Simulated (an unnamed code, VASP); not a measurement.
# BeTe in VASP and in the unnamed code

```
Be Te
1.0
     3.99664    0.00000    0.00000
    -1.99832    3.46119    0.00000
     0.00000    0.00000    6.58677
Be Te
2 2
Cartesian
  1.9983 1.1537 3.2962
  0.0000 2.3075 0.0029
  1.9983 1.1537 5.7606
  0.0000 2.3075 2.4672
```

The cell comes from a database or a generator and needn't be the stable form of this composition.

Alike in both runs: task single point; functional PBEsol; k mesh 6 × 6 × 4; occupations gaussian, width 0.1 eV; no spin polarisation.

|  | VASP | unnamed code |
| --- | --- | --- |
| version | VASP 6.6.1 | unnamed code |
| potentials or method | VASP PAW PBE potentials, release 64 (Be, Te) | scalar-relativistic, plane waves, PAW |
| plane-wave cutoff (eV) | 520 | 420 |
| valence electrons in the cell | 16 | 36 |

```tsv
	VASP	unnamed code	unnamed code less VASP
gap on the k mesh at the Fermi level (eV)	2.15	2.17	+0.016
least direct gap on the mesh (eV)	2.66	2.67	+0.008
pressure (GPa)	-1.7	-1.9	-0.22
rms of the force components (eV/Å)	0.005	0.004	-0.0008
```

Atom by atom the forces differ by 0.001 eV/Å (rms over components). With one functional, cell and mesh, what is left measures potentials, basis and numerics. The two sets of potentials don't hold the same shells in valence.

Caveats: the PAW data sets were made with another functional, which shifts forces and pressure a little (VASP); spin-orbit coupling is left out, which moves the levels of the heavy elements. As with any semilocal functional, this PBEsol gap is likely too small. A k mesh can miss the band edges.

Time and hardware:

- unnamed code: 3.7 s of wall time on 1 thread of an Arm Neoverse V2, started by `dft run input.yaml --threads 1 --pin off --max-ram 2560MiB --backend cpu --events-out ev --progress --plain --runs-dir out`.

Each time is that of a single run on a shared host, so it is rough. A run may also have computed things that aren't shown. The unnamed code was a development build. These times show the scale of the cost.
